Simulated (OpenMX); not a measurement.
AlAs under changes of volume

One of the cells (22.675 Å³/atom); the others are scaled copies at fixed shape and fractional positions:

```
As Al
1.0
     0.00000    2.83040    2.83040
     2.83040    0.00000    2.83040
     2.83040    2.83040    0.00000
As Al
1 1
Direct
  0.75000 0.75000 0.75000
  0.00000 0.00000 0.00000
```

```yaml
Program: OpenMX 3.8.5
Functional: LDA
Potentials_or_basis: OpenMX 2013 LDA set, As7.0-s3p2d2, Al7.0-s2p2d1, fixed grid of 45 × 45 × 45 points
k_mesh: 9 × 9 × 9
Occupations: fermi-dirac, width 0.05 eV
Spin: no spin polarisation
```

| volume (Å³/atom) | energy over the lowest point (meV/atom) | gap on the mesh (eV) |
| --- | --- | --- |
| 21.314 | 15.01 | 1.40 |
| 21.768 | 5.00 | 1.43 |
| 22.221 | ? | ? |
| 22.675 | 0.00 | 1.51 |
| 23.128 | 3.80 | 1.54 |
| 23.582 | 11.43 | 1.58 |
| 24.035 | 22.32 | 1.56 |

**Question.** What does the run at 22.221 Å³/atom give?

**Answer.** Energy over the lowest point 0.28 meV/atom; gap on the mesh 1.47 eV.

Worked out: A Birch-Murnaghan fit of order 3 (a polynomial in V^(-2/3)) to the other rows has its minimum at 22.47 Å³/atom with B0 = V·E''(V) = 76 GPa and B' = 4.4. It gives 0.19 meV/atom at 22.221 Å³/atom, against the run's 0.28. A parabola through the other rows of the gap, of slope 1.8 eV per unit of ln V there, gives 1.48 eV, against the run's 1.47.

Energies are extrapolated to zero smearing.

Caveats: the basis has few d functions beyond the semicore shells, which can make volumes several per cent too large; an odd mesh through Γ misses points on the zone boundary, where band edges often lie; the basis of atomic orbitals isn't converged, which shifts pressures, moduli and gaps. Spin-orbit coupling on As is left out.

Run times: 7 timed runs behind this (LDA single point; inputs of 2 atoms) took 53 to 64 s of wall time each (median 61 s), on one thread of Arm Neoverse V1. Launch command: `openmx AlAs.dat -nt 1 > AlAs.std`. The hosts were shared with other jobs, which can slow a run.
